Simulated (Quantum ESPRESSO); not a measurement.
MgSe:

```
Se Mg
1.0
     0.00000    2.96893    2.96893
     2.96893    0.00000    2.96893
     2.96893    2.96893    0.00000
Se Mg
1 1
Direct
  0.75000 0.75000 0.75000
  0.00000 0.00000 0.00000
```

The cell comes from a database or a generator and needn't be the stable form of this composition.

```yaml
Program: Quantum ESPRESSO 7.5
Task: relaxation of cell and atoms
Functional: PBEsol
Dispersion: rVV10
Potentials_or_basis: PseudoDojo 0.4.1 SR PBE standard
Cutoff: 1170 eV
Density_cutoff: 4680 eV
k_mesh: 8 × 8 × 8
Occupations: fermi-dirac, width 0.05 eV
Spin: no spin polarisation
```

At the start: pressure -1.2 GPa; volume 26.17 Å³/atom.

Question: Where does the relaxation end?

Answer: Over 3 steps the energy falls by 2.5 meV/atom and the volume is 25.50 Å³/atom (-2.6 %); space group F-43m (No. 216, to 0.05 Å).

Step by step:
```tsv
step	energy change (eV)	largest force (eV/Å)	pressure (GPa)	volume (Å³)
1	0.0000	0.0000	-1.22	52.34
2	-0.0015	0.0000	-1.02	52.12
3	-0.0049	0.0000	0.03	51.00
```

Final structure:
```yaml
crystal:
  lattice:
    - [4.16260, 0.00000, 0.00000]
    - [2.08130, 3.60492, 0.00000]
    - [2.08130, 1.20164, 3.39875]
  atoms:
    - { symbol: Se, position: [0.75000, 0.75000, 0.75000] }
    - { symbol: Mg, position: [0.00000, 0.00000, 0.00000] }
```

Caveat: the potentials were made for another functional, which shifts forces and pressure; rVV10's parameter b was fitted to another functional.

Cost: the Quantum ESPRESSO run behind this (2 atoms in its input) took 4.6 min of wall time on 2 MPI ranks of AMD EPYC (Zen 3). The host was shared with other jobs, which can slow a run.
